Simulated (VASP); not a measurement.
Here is a VASP 6.6.1 calculation.

INCAR

```
ALGO = Normal
EDIFF = 1E-7
ENCUT = 520
GGA = PE
ISIF = 2
ISMEAR = -1
LASPH = True
LCHARG = False
LREAL = False
LWAVE = False
NBANDS = 12
NELM = 80
PREC = Accurate
SIGMA = 0.05
```

The input KPOINTS:

```
k-points
0
Gamma
  8 8 8
```

Contents of POSCAR:

```
LiBr
1.0
    0.0000000000      2.7506500000      2.7506500000
    2.7506500000      0.0000000000      2.7506500000
    2.7506500000      2.7506500000      0.0000000000
Br Li
1 1
Direct
    0.4808580000      0.5111240000      0.5088190000
    0.0186030000     -0.0068530000     -0.0010860000
```

Potentials or basis: VASP PAW PBE potentials, release 64 (Br, Li_sv).

Command:

```console
$ cat potpaw_PBE.64/Br/POTCAR potpaw_PBE.64/Li_sv/POTCAR > POTCAR
$ mpirun -np 1 vasp_std > vasp.out
```

Problem. What does it give for the largest force?

Solution. 0.061 eV/Å.

Problem. Predict the band gap on the k mesh.

Solution. 4.94 eV, direct.

Forces on the atoms (eV/Å):
```
Br  -0.039  0.039  0.026
Li   0.039 -0.039 -0.026
```

Time and hardware: the PBE single point behind this (2 atoms in its input) took 85 s on one MPI rank of Intel Xeon 6975P-C (Granite Rapids). The host was shared with other jobs.
